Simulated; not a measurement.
BP (P6_3mc) at 2 levels of theory

One geometry, relaxed with PBE; plane waves with PAW potentials, scalar-relativistic. No spin polarisation. Gaps are the least over mesh and band path; pressure is positive in compression, and isn't given for hybrids.

```cif
data_structure
_symmetry_space_group_name_H-M 'P6_3mc'
_symmetry_Int_Tables_number 186
_cell_length_a 3.1997
_cell_length_b 3.1997
_cell_length_c 5.3055
_cell_angle_alpha 90.000
_cell_angle_beta 90.000
_cell_angle_gamma 120.000
_cell_volume 47.04
loop_
_atom_site_label
_atom_site_type_symbol
_atom_site_symmetry_multiplicity
_atom_site_Wyckoff_symbol
_atom_site_fract_x
_atom_site_fract_y
_atom_site_fract_z
_atom_site_occupancy
B1 B 2 b 0.66667 0.33333 0.50038 1
P1 P 2 b 0.66667 0.33333 0.87462 1
```

| level | cutoff (eV) | k mesh | gap (eV) | pressure (GPa) |
| --- | --- | --- | --- | --- |
| PBE | 420 | 12×12×6 | 1.08 | 0.0 |

Question: What comes out on the same cell with HSE06?

Answer:
| level | cutoff (eV) | k mesh | gap (eV) | pressure (GPa) |
| --- | --- | --- | --- | --- |
| HSE06 | 420 | 6×6×4 | 1.74 | - |

It was relaxed from a Materials Project cell.

Wall-clock times with 4 atoms in the input, where recorded: PBE cell relaxation, 12 s; PBE single point, 39 s; HSE06 single point, 2.7 min. They ran on one thread of AMD EPYC 9R45 (Zen 5). Each time covers all that its run computed. The hosts were shared with other jobs. The program was a development build.
